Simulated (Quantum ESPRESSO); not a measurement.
Runs of Quantum ESPRESSO 7.5 on CaC2. The structure is tetragonal, space group I4/mmm (No. 139). The conventional cell has a = 3.869 Å, b = 3.869 Å, c = 6.404 Å, α = 90.00°, β = 90.00°, γ = 90.00°. Ca (site symmetry 4/mmm) is surrounded by 10 C at 2.58 to 2.81 Å. C (site symmetry 4mm) has 1 C at 1.25 Å as nearest neighbours. The cell comes from a database or a generator and needn't be the stable form of this composition.

| task | level | potentials or basis | cell | k mesh | cutoff (eV) | form of the LDA correlation | SCF threshold | symmetry | gap on the mesh (eV) | pressure (GPa) | V0 of scaled cells (Å³/atom) | B0 (GPa) | largest force (eV/Å) |
| --- | --- | --- | --- | --- | --- | --- | --- | --- | --- | --- | --- | --- | --- |
| equation of state | LDA | GBRV 1.5 LDA | as given | 10 × 10 × 10 | 612 | PZ81 | 6e-10 Ry | - | - | - | 15.29 | 105 | - |
| band structure | LDA | GBRV 1.5 LDA | as given | 10 × 10 × 10 | 612 | PZ81 | 6e-10 Ry | - | (c) | -4.3 | - | - | 0.25 |
| single point | PBEsol | GBRV 1.5 PBEsol | as given | 10 × 10 × 10 | 612 | - | 6e-10 Ry | - | 1.20 | -1.1 | - | - | 0.86 |
| band structure | PBEsol | GBRV 1.5 PBEsol | as given | 10 × 10 × 10 | 612 | - | 6e-10 Ry | - | 1.20 | -1.1 | - | - | 0.86 |
| equation of state | PBEsol | GBRV 1.5 PBEsol | as given | 10 × 10 × 10 | 612 | - | 6e-10 Ry | - | - | - | (b) | (a) | - |
| single point | PBEsol | GBRV 1.5 PBEsol | atoms moved at random, drawn with an rms of 0.05 Å | 10 × 10 × 10 | 612 | - | 6e-10 Ry | - | 1.20 | -1.3 | - | - | 0.67 |
| band structure | r2SCAN | SG15 PBE 1.2 | as given | 8 × 8 × 8 | 1197 | - | 1e-08 Ry | off | 1.71 | -0.6 | - | - | 0.24 |

Alike in all rows: no spin polarisation; smearing fermi-dirac 0.05 eV.

Fill in the values left out.

(a) 98; (b) 15.81; (c) 1.19.

Caveats: the cell was scaled at fixed shape and fractional positions, which overstates the stiffness of a crystal with free parameters, most of all of layers and chains (some runs); the potentials were made for another functional, which shifts forces and pressure (some runs).

A k mesh can miss the band edges.

Wall time of the runs with 3 atoms in the input: LDA band structure, 47 s; PBEsol band structure, 48 s; PBEsol single point (2 runs), 31 s to 2.1 min each; PBEsol equation of state, 3.3 min; LDA equation of state, 3.3 min; r2SCAN band structure, 13 min. They ran on 2 MPI ranks of Arm Neoverse V1. The times give a sense of scale, and aren't a controlled comparison. The hosts were shared with other jobs.
